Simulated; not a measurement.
# What spin–orbit coupling does to the bands of NaBi

```
CELL_PARAMETERS angstrom
3.40520 0.00000 0.00000
0.00000 3.40520 0.00000
0.00000 0.00000 4.86714
ATOMIC_POSITIONS crystal
Na 0.50000 0.50000 0.50000
Bi 0.00000 0.00000 0.00000
```

Atoms are numbered in the order listed.

The conventional cell has a = 3.405 Å, b = 3.405 Å, c = 4.867 Å, α = 90.00°, β = 90.00°, γ = 90.00°. Na (atom 1) is surrounded by 4 Na at 3.41 Å and 8 Bi at 3.42 Å. Bi (atom 2) is surrounded by 4 Bi at 3.41 Å and 8 Na at 3.42 Å.

Structure from Materials Project entry mp-22924 (possibly hypothetical), not relaxed further.

Methods: DFT, PBE, all-electron LAPW, scalar-relativistic; DFT, PBE, all-electron LAPW, Dirac equation with spin-orbit coupling.

Sampling and basis: a Γ-centred 11×11×8 k mesh, Fermi–Dirac smearing of 0.05 eV, basis error target 1 meV/atom, no spin polarisation.

Levels between -8 and 3 eV, each run counted from its own valence-band top where it has a gap, else its Fermi level. Scalar levels are listed once for both spins; with the coupling every spinor state is counted. Levels near the edges of the range can cross them.

Question: At Γ (0.000, 0.000, 0.000) the scalar-relativistic levels are -1.93, 0.53. What are they with spin–orbit coupling?

Answer: -2.17 (×2), 0.49 (×2), 2.21 (×2).

Question: At M (0.500, 0.500, 0.000) the scalar-relativistic levels are -2.48 (×2), 1.61, 2.50. What are they with spin–orbit coupling?

Answer: -3.25 (×2), -1.89 (×2), 1.69 (×2), 2.56 (×2).

Question: At A (0.500, 0.500, 0.500) the scalar-relativistic levels are -2.26 (×2), -0.12. What are they with spin–orbit coupling?

Answer: -3.14 (×2), -1.62 (×2), 0.04 (×2).

Timing: of two timed runs behind this (inputs of 2 atoms), the shorter took 25 s of wall time and the longer 5 min, on one thread (processor not recorded). The program was a development build.
